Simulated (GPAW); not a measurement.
Write an ASE script for GPAW 26.7.0 that does the following.

| Item | Value |
| --- | --- |
| Task | relaxation of cell and atoms |
| Functional | PBE |
| Potentials or basis | GPAW PAW data sets (gpaw-data 1.2.1) |
| Cutoff | 600 eV |
| Basis | pw |
| k mesh | 11 × 11 × 11 |
| Occupations | fermi-dirac, width 0.05 eV |
| Spin | no spin polarisation |
| Maxiter | 150 |
| Optimizer | LBFGS |
| Fmax | 0.01 eV/Å |
| Max steps | 60 |
| Convergence | density=1e-05 forces=0.0001 |

The structure of Ag lies in POSCAR:

```
Ag
1.0
    0.0000000000      2.0427500000      2.0427500000
    2.0427500000      0.0000000000      2.0427500000
    2.0427500000      2.0427500000      0.0000000000
Ag
1
Direct
    0.0000000000      0.0000000000      0.0000000000
```

These files were run (other wordings do the same):

run.py

```python
from ase.filters import FrechetCellFilter
from ase.io import read, write
from ase.optimize import LBFGS
from gpaw import GPAW, PW

atoms = read('POSCAR')

calc = GPAW(mode=PW(600),
            xc='PBE',
            kpts={'size': (11, 11, 11), 'gamma': True},
            occupations={'name': 'fermi-dirac', 'width': 0.05},
            nbands=18,
            convergence={'density': 1e-05, 'forces': 0.0001},
            maxiter=150,
            txt='gpaw.txt')
atoms.calc = calc
opt = LBFGS(FrechetCellFilter(atoms), trajectory='relax.traj', logfile='-')
done = opt.run(fmax=0.01, steps=60)
calc.write('gs.gpw')
write('result.traj', atoms)
print('Converged:', done)
print('Cell:', atoms.cell.cellpar().round(4))
print('Volume:', round(atoms.get_volume(), 4))
print(atoms.get_scaled_positions().round(5))
```

Potentials or basis: GPAW PAW data sets (gpaw-data 1.2.1), pw.

The run is started by

```console
$ OMP_NUM_THREADS=1 python run.py
```

It gave:

* Relaxed volume: 17.78 Å³/atom
* Relaxed cell: a = 2.930 Å, b = 2.930 Å, c = 2.930 Å, α = 60.00°, β = 60.00°, γ = 60.00°
* Space group after relaxing (to 0.05 Å): Fm-3m (No. 225)
* Energy gained by relaxing: 9.1 meV/atom
* Ionic steps: 4
* Pressure after relaxing: 0.0 GPa
* Band gap on the k mesh: none (metal or under the smearing width)

Caveat: the real-space grid changes only in steps as the cell moves.

It took 41 s on 1 thread of Arm Neoverse V2, on a shared host, peak memory 0.18 GiB.
